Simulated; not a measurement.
Input, command and steps of a relaxation.

```yaml
crystal:
  lattice:
    - [1.6443969837, 0.9493930414, 7.9485281164]
    - [-1.6443969837, 0.9493930414, 7.9485281164]
    - [0.0, -1.8987860823, 7.9485281165]
  atoms:
    - { symbol: Hf, position: [0.7789489346, 0.7789489346, 0.7789489346] }
    - { symbol: Hf, position: [0.2210510654, 0.2210510654, 0.2210510654] }
    - { symbol: Hf, position: [0.0, 0.0, 0.0] }
    - { symbol: "N", position: [0.6117105129, 0.6117105129, 0.6117105129] }
    - { symbol: "N", position: [0.3882894871, 0.3882894871, 0.3882894871] }
basis:
  ecutwfc: 420
kpoints:
  mp_grid: { grid: [12, 12, 12] }
hamiltonian:
  xc: pbe
scf:
  occupations: { method: gaussian, width: 0.1 }
output:
  forces: true
  stress: true
  eigenvalues: true
relax:
  adjacent_minimum: "off"
  f_tol: 0.01
  max_steps: 30
  cell: { stress_tol: 0.1, fix: [volume] }
```

```bash
dft run input.yaml --threads 1 --pin off --max-ram 2560MiB --backend cpu --events-out ev --progress --plain --runs-dir out
```

Theory: DFT PBE, scalar-relativistic, plane waves, PAW.

The volume is held at 1.06 times that of the relaxed cell.

Of 6 frames 5 are shown, positions in Å and forces in eV/Å; the SCF threshold varies from step to step. Steps run on the plane waves of an earlier cell, with a Pulay correction in the pressure. The basis is chosen afresh for the last frame, the zero of the energies, and at times for earlier ones too; energy and pressure step there, also at an unchanged geometry. The mark taken_back stands on steps that the optimiser undid.

```xyz
5
Lattice="1.6444 0.9494 7.9485 -1.6444 0.9494 7.9485 0.0000 -1.8988 7.9485" Properties=species:S:1:pos:R:3:forces:R:3 pbc="T T T" step=1 free_energy_over_end_meV_per_atom=0.25 pressure_GPa=-10.95
Hf    0.0000    0.0000   18.5745    0.0000    0.0000   -0.0984
Hf    0.0000    0.0000    5.2711    0.0000    0.0000    0.0984
Hf    0.0000    0.0000    0.0000    0.0000    0.0000    0.0000
N     0.0000    0.0000   14.5866    0.0000    0.0000    0.0659
N     0.0000    0.0000    9.2590    0.0000    0.0000   -0.0659
5
Lattice="1.6416 0.9478 7.9758 -1.6416 0.9478 7.9758 0.0000 -1.8955 7.9758" Properties=species:S:1:pos:R:3:forces:R:3 pbc="T T T" step=2 free_energy_over_end_meV_per_atom=2.80 pressure_GPa=-10.06 taken_back
Hf    0.0000    0.0000   18.6000    0.0000    0.0000    0.3520
Hf    0.0000    0.0000    5.3273    0.0000    0.0000   -0.3520
Hf    0.0000    0.0000    0.0000    0.0000    0.0000    0.0000
N     0.0000    0.0000   14.6597    0.0000    0.0000   -0.1443
N     0.0000    0.0000    9.2676    0.0000    0.0000    0.1443
5
Lattice="1.6457 0.9501 7.9361 -1.6457 0.9501 7.9361 0.0000 -1.9003 7.9361" Properties=species:S:1:pos:R:3:forces:R:3 pbc="T T T" step=3 free_energy_over_end_meV_per_atom=0.06 pressure_GPa=-10.76
Hf    0.0000    0.0000   18.5359    0.0000    0.0000    0.0173
Hf    0.0000    0.0000    5.2725    0.0000    0.0000   -0.0173
Hf    0.0000    0.0000    0.0000    0.0000    0.0000    0.0000
N     0.0000    0.0000   14.5701    0.0000    0.0000   -0.0016
N     0.0000    0.0000    9.2383    0.0000    0.0000    0.0016
5
Lattice="1.6446 0.9495 7.9466 -1.6446 0.9495 7.9466 0.0000 -1.8990 7.9466" Properties=species:S:1:pos:R:3:forces:R:3 pbc="T T T" step=4 free_energy_over_end_meV_per_atom=0.01 pressure_GPa=-10.77
Hf    0.0000    0.0000   18.5615    0.0000    0.0000    0.0051
Hf    0.0000    0.0000    5.2782    0.0000    0.0000   -0.0051
Hf    0.0000    0.0000    0.0000    0.0000    0.0000    0.0000
N     0.0000    0.0000   14.5902    0.0000    0.0000   -0.0063
N     0.0000    0.0000    9.2496    0.0000    0.0000    0.0063
5
Lattice="1.6442 0.9493 7.9500 -1.6442 0.9493 7.9500 0.0000 -1.8986 7.9500" Properties=species:S:1:pos:R:3:forces:R:3 pbc="T T T" step=6 free_energy_over_end_meV_per_atom=0.00 pressure_GPa=-10.78
Hf    0.0000    0.0000   18.5702    0.0000    0.0000   -0.0008
Hf    0.0000    0.0000    5.2800    0.0000    0.0000    0.0008
Hf    0.0000    0.0000    0.0000    0.0000    0.0000    0.0000
N     0.0000    0.0000   14.5962    0.0000    0.0000   -0.0012
N     0.0000    0.0000    9.2539    0.0000    0.0000    0.0012
```

Time: 2 min on 1 thread of Intel(R) Xeon(R) 6975P-C (Granite Rapids) (shared host), peak memory 0.81 GiB.

Spin–orbit coupling is left out, which can shift energies with elements as heavy as these.